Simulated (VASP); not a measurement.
AgPt:

```
CELL_PARAMETERS angstrom
3.00764 0.00000 0.00000
0.00000 3.00764 0.00000
0.00000 0.00000 3.89823
ATOMIC_POSITIONS crystal
Ag 0.00000 0.00000 0.00000
Pt 0.50000 0.50000 0.50000
```

The cell comes from a database or a generator and needn't be the stable form of this composition.

The cell isn't the ideal one: Cd -> Ag on all its sites, in the parent's cell.

* Program: VASP 6.6.1
* Task: relaxation of cell and atoms
* Functional: PBE
* Potentials or basis: VASP PAW PBE potentials, release 64 (Ag, Pt)
* Cutoff: 600 eV
* k mesh: 6 × 6 × 6
* Occupations: gaussian, width 0.1 eV
* Spin: no spin polarisation

At the start: pressure -8.2 GPa; volume 17.63 Å³/atom.

**Question.** Where does the relaxation end?

**Answer.** Over 9 steps the energy falls by 78.4 meV/atom and the volume is 16.52 Å³/atom (-6.3 %); space group P4/mmm (No. 123, to 0.05 Å).

Step by step:
| step | energy change (eV) | largest force (eV/Å) | pressure (GPa) | volume (Å³) |
| --- | --- | --- | --- | --- |
| 1 | 0.0000 | 0.0000 | -8.21 | 35.26 |
| 2 | -0.0100 | 0.0000 | 13.15 | 30.84 |
| 3 | -0.0777 | 0.0000 | 1.23 | 32.84 |
| 4 | -0.1130 | 0.0000 | 1.18 | 32.80 |
| 5 | -0.1483 | 0.0000 | 2.87 | 32.52 |
| 6 | -0.1537 | 0.0000 | 1.95 | 32.63 |
| 7 | -0.1539 | 0.0000 | 2.19 | 32.61 |
| 8 | -0.1434 | 0.0000 | -4.20 | 34.02 |
| 9 | -0.1568 | 0.0000 | 0.01 | 33.05 |

Final structure:
```cif
data_structure
_symmetry_space_group_name_H-M 'P 1'
_symmetry_Int_Tables_number 1
_cell_length_a 2.8044
_cell_length_b 2.8044
_cell_length_c 4.2019
_cell_angle_alpha 90.000
_cell_angle_beta 90.000
_cell_angle_gamma 90.000
_cell_volume 33.05
loop_
_atom_site_label
_atom_site_type_symbol
_atom_site_fract_x
_atom_site_fract_y
_atom_site_fract_z
_atom_site_occupancy
Ag1 Ag 0.00000 0.00000 0.00000 1
Pt1 Pt 0.50000 0.50000 0.50000 1
```

Timing: the PBE cell relaxation behind this (2 atoms in its input) took 72 s of wall time on one MPI rank of Intel Xeon Platinum 8559C (Emerald Rapids). Command: `mpirun -np 1 vasp_std > vasp.out`. The host was shared, so the time is rough.
